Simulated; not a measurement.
MnB2: relaxation of cell and atoms

Computed with an electronic-structure code, DFT, r2SCAN, all-electron LAPW, scalar-relativistic.

Command: `dft run input.yaml --threads 1 --pin off --max-ram 6144MiB --backend cpu --events-out ev --progress --plain --runs-dir out` The run took about 250 s on 1 thread of a shared machine.

```yaml
crystal:
  lattice:
    - [3.007, 0.0, 0.0]
    - [-1.5035, 2.6041383892, 0.0]
    - [0.0, 0.0, 3.037]
  atoms:
    - { symbol: Mn, position: [0.0, 0.0, 0.0], spin: 4.0 }
    - { symbol: B, position: [0.3333333333, 0.6666666667, 0.5] }
    - { symbol: B, position: [0.6666666667, 0.3333333333, 0.5] }
magnetization:
  spin_polarized: true
kpoints:
  mp_grid: { grid: [13, 13, 11] }
scf:
  occupations: { method: fermi_dirac, width: 0.05 }
hamiltonian:
  xc: r2scan
  pseudopotentials: { kind: all_electron, lapw: { basis_error: 0.001 } }
output:
  forces: true
  stress: true
relax:
  f_tol: 0.005
  max_steps: 80
  cell: {}
```

The run is spin-polarised from parallel moments and ends with 2.89 μB in the cell; other orders may lie lower.

The cell comes from COD entry 9015638, which wasn't checked; take it as a given geometry.

Each frame lists the cell vectors (Å), then Cartesian positions (Å); symmetry keeps all forces zero. Free energies count from the first step, -32888.6848 eV.

The walk took 5 evaluations in all; steps that aren't listed are left out.

Step 1: E = 0.0 meV, P = -1.66 GPa

```
cell 3.0070 0.0000 0.0000 -1.5035 2.6041 0.0000 0.0000 0.0000 3.0370
Mn    0.0000    0.0000    0.0000
B     0.0000    1.7361    1.5185
B     1.5035    0.8680    1.5185
```

Step 2: E = -6.1 meV, P = 0.10 GPa

```
cell 2.9917 0.0000 0.0000 -1.4958 2.5909 0.0000 0.0000 0.0000 3.0632
Mn    0.0000    0.0000    0.0000
B     0.0000    1.7273    1.5316
B     1.4958    0.8636    1.5316
```

Problem. How does the relaxation end?

Solution. It converges, with a = 2.987 Å, b = 2.987 Å, c = 3.087 Å, α = 90.00°, β = 90.00°, γ = 120.00° (conventional cell, space group P6/mmm). The last solve (on a basis chosen afresh for the final cell, so its energy is not quite comparable) gives E = -7.2 meV, P = 0.02 GPa:
```
cell 2.9870 0.0000 0.0000 -1.4935 2.5868 0.0000 0.0000 0.0000 3.0870
Mn    0.0000    0.0000    0.0000
B     0.0000    1.7246    1.5435
B     1.4935    0.8623    1.5435
```
